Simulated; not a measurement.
**CaCO3, settings compared**

The input file (plane waves):

```yaml
crystal:
  lattice:
    - [2.47960009, 1.43159917, 5.79102905]
    - [-2.47960009, 1.43159917, 5.79102905]
    - [0.0, -2.86319835, 5.79102905]
  atoms:
    - { symbol: Ca, position: [0.0, 0.0, 0.0] }
    - { symbol: Ca, position: [0.5, 0.5, 0.5] }
    - { symbol: C, position: [0.25, 0.25, 0.25] }
    - { symbol: C, position: [0.75, 0.75, 0.75] }
    - { symbol: O, position: [0.4997, 0.0003, 0.25] }
    - { symbol: O, position: [0.25, 0.4997, 0.0003] }
    - { symbol: O, position: [0.0003, 0.25, 0.4997] }
    - { symbol: O, position: [0.5003, 0.9997, 0.75] }
    - { symbol: O, position: [0.75, 0.5003, 0.9997] }
    - { symbol: O, position: [0.9997, 0.75, 0.5003] }
  symmetry: { tolerance: 0.0003 }
kpoints:
  mp_grid: { grid: [4, 4, 4], shift: [0, 0, 0] }
magnetization:
  spin_polarized: false
scf:
  occupations: { method: fermi_dirac }
hamiltonian:
  pseudopotentials: { kind: paw }
  xc: r2scan
basis:
  ecutwfc: 500
output:
  forces: true
  stress: true
  eigenvalues: true
```

The command:

```bash
dft run input.yaml --threads 1 --pin off --max-ram 2560MiB --backend cpu --events-out ev --progress --plain --runs-dir out
```

Origin of the cell: a database entry, scaled a little.

The smearing width isn't typed, so it takes its default of 0.1 eV.

Output of this run (shortened):

```
Warning: crystal.lattice misses the space group found at crystal.symmetry.tolerance 3.0e-4 in a digit that the deck types, which is why this is a warning: making the lattice exact moves one o […]
Pseudopotentials: kind: paw
Pseudopotential: Ca, paw, valence charge 10, recommended cutoff 500 eV (meta_gga), Ca.paw
Pseudopotential: C, paw, valence charge 4, recommended cutoff 500 eV (meta_gga), C.paw
Pseudopotential: O, paw, valence charge 6, recommended cutoff 500 eV (meta_gga), O.paw
Functional definition: r2SCAN
  exchange = r2scan_x(k0 = k0, k1 = k1, a1 = a1)
  correlation = r2scan_c
Crystal: 10 atoms, lattice volume = 123.342 Å³
Basis set: ecut = 500 eV, 3123 PW (Γ), exchange–correlation on 192×192×192 points (64 copies of the dense FFT grid, shifted against one another)
Bands: 42, of which v1, the nominal top of the filled ones, is band 32 counted from 1 (31 counted from 0)
[… 12 lines left out …]
Initial density: superposition of atomic densities (neutral atoms: chi_scale 0, normalization atom), corrected by the library's trained network
Functional: x = r2scan, c = r2scan; τ floored in thin density (d = 2e-4 eV/Å³)
SCF iter   1: F=—  HF=-7566.151586 eV  Δρ=9.24e-3  dr2=8.24e-2  dr2_τ=1.32e0
SCF iter   2: F=—  HF=-7566.373075 eV  Δρ=4.51e-3  dr2=1.15e-2  dr2_τ=2.76e-3  defer=28
SCF iter   3: F=—  HF=-7566.369713 eV  Δρ=1.17e-3  dr2=9.80e-4  dr2_τ=1.41e-4  defer=15
SCF iter   4: F=—  HF=-7566.369498 eV  Δρ=2.68e-4  dr2=4.92e-5  dr2_τ=1.13e-5  defer=15
SCF iter   5: F=—  HF=-7566.369633 eV  Δρ=5.05e-5  dr2=3.36e-6  dr2_τ=5.77e-7  defer=15
SCF iter   6: F=—  HF=-7566.369634 eV  Δρ=1.18e-5  dr2=1.52e-7  dr2_τ=1.81e-8  defer=15
SCF iter   7: F=-7566.369635 eV  HF=-7566.369635 eV  Δρ=1.89e-6  dr2=4.74e-9  dr2_τ=2.99e-10
SCF 1 converged in 7 iterations: F = -7566.369635 eV  dr2 = 4.74e-9
SCF converged after 7 iterations
Free energy (F): -7566.369635 eV
Harris-Foulkes:  -7566.369635 eV  (|F-HF|=2.90e-9)
Internal energy: -7566.369635 eV  (E = F + TS)
E sigma→0 (E₀):  -7566.369635 eV
Fermi energy:    7.469679 eV
--- Per-component energies (eV) ---
  E_band       = -508.019048
  E_kinetic    = 1814.313132
  E_local      = -4275.596502  (includes V_loc(G=0)·N_el)
  E_nonlocal   = 468.698771
  E_hartree    = 1466.617764
  E_xc         = -809.532947
  E_vxc        = -1157.793410  (∫ρ·V_xc dr)
  E_paw        = -2894.904252  (= ΣΔE_a)
  E_vpaw       = -364.994409  (= ΣTr[D̂ρ^β])
  E_aug_tail   = 0.006434  (compensation charges beyond the density's cutoff)
  E_vtau       = 74.108385  (kinetic-family band-sum trace: ∫τ·v_τ [+ j·A + Jᵃ·Aᵃ] dr)
  E_ewald      = -3335.289511
  E_core_change = -0.682524  (= ΣΔE_core)
  E_smearing   = -0.000000  (= −TS)
  Σ components = -7566.369635   (vs F -7566.369635, Δ=0.00e0)
--- Forces (eV/Å), atoms counted from 1 ---
  atom   1  Ca    -0.000000    -0.000000    -0.000000
  atom   2  Ca    -0.000000    -0.000000     0.000000
[… 3 lines left out …]
  atom   6  O     -1.960648     3.395942     0.000000
  atom   7  O     -1.960648    -3.395942    -0.000000
  atom   8  O     -3.921296     0.000000    -0.000000
  atom   9  O      1.960648    -3.395942    -0.000000
  atom  10  O      1.960648     3.395942     0.000000
  max |Σ_I F_I| component: 2.22e-16 eV/Å
--- Stress (GPa, compression-positive) ---
       17.071790      -0.000000      -0.000000
       -0.000000      17.071790       0.000000
       -0.000000       0.000000      -2.693930
  P = ⅓ Tr σ = 10.4832 GPa (104.832 kbar)
```

The same input was run again with these changes:

1. `kpoints.mp_grid.grid` [4, 4, 4] → [3, 3, 3]
2. `magnetization` { spin_polarized: false } → { spin_polarized: true } (starts: flip); `scf.occupations.method` fermi_dirac → cold; `scf.occupations.width` default → 0.1; `scf.eigensolver.kind` default → davidson; typed moments: none
3. `kpoints.mp_grid.grid` [4, 4, 4] → [3, 3, 3]; `scf.n_extra_bands` default → 32
4. `magnetization` { spin_polarized: false } → { spin_polarized: true } (starts: small); `scf.occupations.method` fermi_dirac → gaussian; `scf.occupations.width` default → 0.1; typed moments: Ca1 0.2, Ca2 0.2, C3 0.2, C4 0.2, O5 0.2, O6 0.2, O7 0.2, O8 0.2, O9 0.2, O10 0.2

```
 run        end  SCF iterations  P (GPa)  max force component (eV/Å)  moment (μB)  ΔE(σ→0) (meV/atom)
base  converged               7    10.48                       3.921            –                   0
   1  converged               7    10.48                       3.921            –                0.04
   2  converged               9    10.48                       3.921         0.00                0.00
   3  converged               7    10.48                       3.921            –                0.04
   4  converged              17    10.48                       3.921         0.00                0.00
```

Energies are compared only where functional, datasets, charge and starting cell are the same.

Caveats of the base run: the database entry stands far from equilibrium and may be faulty.

Run 2: spin is on but no moment was typed.
Run 4: a starting moment was lost.

The base run ran for 4.1 s on 1 thread of AMD EPYC 9R45 96-Core Processor (Zen 5) (shared host), peak memory 1 GiB, from the program's own first density.
